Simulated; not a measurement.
# Does relaxation matter for the field gradients of Li2Se with Te replacing Se?

Start: a supercell of Li2Se (antifluorite type, Fm-3m) built from a computed structure from the Materials Project (it need not be an observed phase), with all atoms left at the host's positions.

Space group Fm-3m (No. 225); a = 11.9042 Å.

| site | Wyckoff | site symmetry | x | y | z |
| --- | --- | --- | --- | --- | --- |
| Li1 | 32f | .3m | 0.3750 | 0.3750 | 0.3750 |
| Li4 | 32f | .3m | 0.8750 | 0.6250 | 0.6250 |
| Te | 4a | m-3m | 0.0000 | 0.0000 | 0.0000 |
| Se18 | 24d | m.mm | 0.2500 | 0.2500 | 0.0000 |
| Se24 | 4b | m-3m | 0.5000 | 0.5000 | 0.5000 |

One atom of each set is listed; the run and its k-mesh use a cell of 24 atoms with edges of 8.42, 8.42, 8.42 Å.

Computed with an electronic-structure code: DFT, PBE, plane waves and PAW, scalar-relativistic, 420 eV cutoff, Γ-centred 3×3×3 k-points, Fermi–Dirac smearing 0.01 eV.

The largest force at the start is 0.51 eV/Å. Relaxing the ions at fixed cell moves them by 0.094 Å at most (atom 10, Li) and 0.055 Å rms.

| site | moved (Å) | first shell before | first shell after | V_zz before (10²¹ V/m²) | η before |
| --- | --- | --- | --- | --- | --- |
| Te | 0.000 | 8 Li at 2.58 Å | 8 Li at 2.67 Å | 0.00 | – |
| Se18 | 0.000 | 8 Li at 2.58 Å | 8 Li at 2.55–2.58 Å | -0.14 | 0.95 |

Question: How do the gradients change?

Answer: 

```json
{"site": "Te", "V_zz after": "0.00", "η after": "–", "change of V_zz": "0.00"}
{"site": "Se18", "V_zz after": "-2.58", "η after": "0.33", "change of V_zz": "–"}
```

The largest change of V_zz along a kept axis is on Li4 (not in the table), from 0.013 to 0.010. The whole tensor moves most on Se18, by 2.72 along its most changed direction. Small gradients that grow severalfold: Se18 (-0.14 to -2.58). On Se18 the largest principal value lies along another axis in the second run, so the two V_zz can't be compared directly. Other sites with |V_zz| of 0.02 or less aren't listed.

The defect repeats with the cell of 24 atoms, so it feels its images: sites between two images don't show the values beside a lone defect, and zeros or small values of η there can come from the images' arrangement.
Before: The neighbours have not yet relaxed around the defect (largest force 0.51 eV/Å), so a real crystal will differ.
After: The relaxation keeps the site symmetry m-3m of the start, so the impurity can't leave its site; a start off the site could end lower.

Timing: of two timed runs behind this (inputs of 24 atoms), the shorter took 42 s of wall time and the longer 2 min, on one thread of Arm Neoverse N1. Launch command: `dft run input.yaml --threads 1 --pin off --max-ram 3072MiB --backend cpu --events-out ev --progress --plain --runs-dir out`. The machines were shared, so the times are rough. The program was a development build.
